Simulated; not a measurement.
**Calculated 27Al NMR of the central transition for CaAl₂SiO₆**

Cell: a Materials Project structure (computed, not necessarily an observed phase), atoms as given.

```cif
data_structure
_symmetry_space_group_name_H-M 'P 1'
_symmetry_Int_Tables_number 1
_cell_length_a 5.3343
_cell_length_b 8.7513
_cell_length_c 9.6969
_cell_angle_alpha 90.000
_cell_angle_beta 105.373
_cell_angle_gamma 90.000
_cell_volume 436.48
loop_
_atom_site_label
_atom_site_type_symbol
_atom_site_fract_x
_atom_site_fract_y
_atom_site_fract_z
_atom_site_occupancy
Ca1 Ca 0.00000 0.93675 0.75000 1
Ca2 Ca 0.50000 0.44202 0.25000 1
Ca3 Ca 0.50000 0.55798 0.75000 1
Ca4 Ca 0.00000 0.06325 0.25000 1
Al5 Al 0.17606 0.65372 0.96630 1
Al6 Al 0.82394 0.65372 0.53370 1
Al7 Al 0.82394 0.34628 0.03370 1
Al8 Al 0.17606 0.34628 0.46631 1
Al9 Al 0.00000 0.34719 0.75000 1
Al10 Al 0.50000 0.83918 0.25000 1
Al11 Al 0.50000 0.16082 0.75000 1
Al12 Al 0.00000 0.65281 0.25000 1
Si13 Si 0.67369 0.15212 0.45784 1
Si14 Si 0.32631 0.15212 0.04216 1
Si15 Si 0.32631 0.84788 0.54216 1
Si16 Si 0.67369 0.84788 0.95784 1
O17 O 0.76260 0.15764 0.63579 1
O18 O 0.69426 0.98733 0.38218 1
O19 O 0.38219 0.22477 0.39580 1
O20 O 0.26762 0.67706 0.15406 1
O21 O 0.19586 0.48029 0.88313 1
O22 O 0.86751 0.73686 0.89441 1
O23 O 0.23741 0.15764 0.86421 1
O24 O 0.30574 0.98733 0.11782 1
O25 O 0.61781 0.22477 0.10421 1
O26 O 0.73238 0.67706 0.34594 1
O27 O 0.80414 0.48029 0.61687 1
O28 O 0.13249 0.73686 0.60559 1
O29 O 0.73238 0.32294 0.84594 1
O30 O 0.80414 0.51971 0.11687 1
O31 O 0.13249 0.26314 0.10559 1
O32 O 0.23741 0.84236 0.36421 1
O33 O 0.30574 0.01267 0.61782 1
O34 O 0.61781 0.77523 0.60420 1
O35 O 0.26762 0.32294 0.65406 1
O36 O 0.19586 0.51971 0.38313 1
O37 O 0.86751 0.26314 0.39441 1
O38 O 0.76260 0.84236 0.13579 1
O39 O 0.69426 0.01267 0.88218 1
O40 O 0.38219 0.77523 0.89580 1
```

Sites (sets of like atoms) are named by element and the number of their first atom in this list.

Method: Kohn–Sham DFT, r2SCAN, plane waves and PAW, scalar-relativistic, 500 eV cutoff, Γ-centred 4×3×3 k-points, Fermi–Dirac smearing 0.02 eV.

27Al has I = 5/2 and Q = 146.6 mb (Pyykkö 2018); at 7.05 T its Larmor frequency is ν₀ = 78.3 MHz. Only the quadrupole interaction is simulated: positions count from each site's isotropic chemical shift, and J coupling is left out, as are shift anisotropy and dipolar coupling, which fast spinning averages.

Question: Give C_Q, η, the quadrupolar product P_Q = |C_Q|(1 + η²/3)^½, the second-order isotropic shift and the breadth of the pattern (fast magic-angle spinning) for each Al site.

Answer: 

```tsv
site	first shell	C_Q (MHz)	η	P_Q (MHz)	δ_QIS (ppm)	breadth (kHz)
Al5	4 O at 1.74–1.79 Å	-9.49	0.44	9.79	-93.9	17.0
Al9	6 O at 1.84–2.20 Å	5.51	0.51	5.75	-32.3	5.87
Al10	6 O at 1.92–2.00 Å	4.18	0.19	4.20	-17.3	3.05
```

δ_QIS = −(ν_Q²/30ν₀²)[I(I+1) − 3/4](1 + η²/3) × 10⁶ ppm with ν_Q = 3|C_Q|/[2I(2I−1)]; it falls as 1/B₀² in ppm, and the breadth as 1/B₀ in kHz.

The broadest static pattern spans 50 kHz. The table holds for spinning faster than that; slower spinning leaves sidebands.

At this cell the r2SCAN pressure is -6 GPa, so with r2SCAN the cell would shrink if it were relaxed. The entry's cell may itself be off. The largest force is 0.4 eV/Å, so the atoms aren't at the calculated equilibrium and relaxing them would move these values. With these PAW files V_zz is typically within 2 to 3 % of all-electron values, but misses above 10 % occur on Al.

The run took 3.5 min of wall time (3.5 min of CPU time) and 2 GiB at its peak, on 1 thread of Arm Neoverse V2 (aarch64; 28 cores open to the job, memory cap 3.0 GiB, no GPU), a shared host with a load of 0.4 a core.
